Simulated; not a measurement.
## TlPPbS₄ — electric field gradients

The cell is a Materials Project structure (computed, not necessarily an observed phase), atoms as given.

```cif
data_TlPPbS4
_symmetry_space_group_name_H-M 'Pnma'
_symmetry_Int_Tables_number 62
_cell_length_a 12.5231
_cell_length_b 6.6646
_cell_length_c 8.9467
_cell_angle_alpha 90.000
_cell_angle_beta 90.000
_cell_angle_gamma 90.000
loop_
_atom_site_label
_atom_site_type_symbol
_atom_site_symmetry_multiplicity
_atom_site_Wyckoff_symbol
_atom_site_fract_x
_atom_site_fract_y
_atom_site_fract_z
Tl Tl 4 c 0.3917 0.7500 0.6291
P P 4 c 0.3469 0.2500 0.8734
Pb Pb 4 c 0.6296 0.2500 0.8951
S13 S 4 c 0.4502 0.2500 0.6948
S17 S 4 c 0.4309 0.2500 0.0718
S21 S 8 d 0.2485 0.0040 0.8634
```

One atom of each set is listed.

Method: Kohn–Sham DFT, PBE, plane waves and PAW, scalar-relativistic, 420 eV cutoff, Γ-centred 3×4×3 k-points, Fermi–Dirac smearing 0.02 eV.

C_Q = eQV_zz/h, which is 24.18 MHz for Q = 1 b and V_zz = 10²¹ V/m²; η = (V_xx − V_yy)/V_zz.

S-33: I = 3/2, Q = -69.40 mb. Nuclear quadrupole moments: year-2017 set (Pyykkö).

```csv
site,atoms,first shell,"V_xx, V_yy, V_zz (10²¹ V/m²)",η,C_Q (MHz)
Tl,4,8 S at 3.24–3.51 Å,"-2.17, -3.90, 6.07",0.29,–
P,4,4 S at 2.05–2.06 Å,"-0.23, -0.30, 0.53",0.12,–
Pb,4,8 S at 2.87–3.43 Å,"-4.56, -15.14, 19.70",0.54,–
S13,4,1 P at 2.06 Å; also 1 Pb at 2.87 Å,"-6.00, -10.92, 16.92",0.29,-28.4
S17,4,1 P at 2.06 Å; also 1 Pb at 2.95 Å,"-7.08, -9.45, 16.53",0.14,-27.7
S21,8,"1 P at 2.05 Å; also 2 Pb at 3.14–3.20 Å, 1 Tl at 3.24 Å","-5.74, -10.23, 15.97",0.28,-26.8
```

At S13, S17 and S21 V_zz points along its bond to P (within 3°) in each case.

Tl, P, Pb have no stable isotope with a ground-state quadrupole moment in the table, so no C_Q is given.

Spin–orbit coupling is left out, which by the program's warning shifts gradients at and beside heavy atoms such as Pb and Tl by some per cent, and by up to a factor of two.

Hardware: 1 thread of Arm Neoverse V2 (aarch64; 8 cores open to the job, memory cap 3.0 GiB, no GPU), a shared host with a load of 0.3 a core. Wall time 2 min, CPU time 2 min, peak memory 1.6 GiB.
